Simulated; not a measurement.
# Mo2C under changes of volume

One of the cells (12.507 Å³/atom); the others are scaled copies at fixed shape and fractional positions:

```xyz
3
Lattice="3.0560 0.0000 0.0000 -1.5280 2.6466 0.0000 0.0000 0.0000 4.6390" Properties=species:S:1:pos:R:3 pbc="T T T"
Mo    1.5280    0.8822    3.4803
Mo    0.0000    1.7644    1.1587
C     0.0000    0.0000    2.3195
```

The cell comes from a database or a generator and needn't be the stable form of this composition.

| Property | Result |
| --- | --- |
| Program | unnamed code |
| Functional | LDA |
| Potentials or basis | all-electron LAPW, scalar-relativistic |
| Cutoff | 303 eV (chosen from the basis error) |
| Basis error allowed | 0.002 eV/atom |
| k mesh | 10 × 10 × 6 |
| Occupations | fermi-dirac, width 0.05 eV |
| Spin | no spin polarisation |

| volume (Å³/atom) | energy over the lowest point (meV/atom) | pressure (GPa) | largest force (eV/Å) |
| --- | --- | --- | --- |
| 11.757 | 9.29 | 9.8 | 0.458 |
| 12.007 | 0.00 | 2.3 | 0.212 |
| 12.257 | 1.87 | -4.5 | 0.016 |
| 12.507 | 13.74 | -10.5 | 0.226 |
| 12.757 | ? | ? | ? |
| 13.007 | 63.45 | -20.8 | 0.600 |
| 13.257 | 99.50 | -25.2 | 0.766 |

What does the run at 12.757 Å³/atom give?

Energy over the lowest point 34.58 meV/atom; pressure -16.0 GPa; largest force 0.420 eV/Å.

Worked out: A Birch-Murnaghan fit of order 3 (a polynomial in V^(-2/3)) to the other rows has its minimum at 12.09 Å³/atom with B0 = V·E''(V) = 334 GPa and B' = 4.3 at fixed shape and positions, which overstates the stiffness. It gives 34.58 meV/atom at 12.757 Å³/atom, against the run's 34.58, and -dE/dV = -16.0 GPa, against -16.0.

Energies are extrapolated to zero smearing.

Cost: 7 timed runs behind this (LDA single point; inputs of 3 atoms) needed 14 s of wall time each, on 2 threads of Arm Neoverse V2. Launch command: `dft run input.yaml --threads 2 --pin off --max-ram 8192MiB --backend cpu --events-out ev --progress --plain --runs-dir out`. The hosts were shared, and the program was a development build.
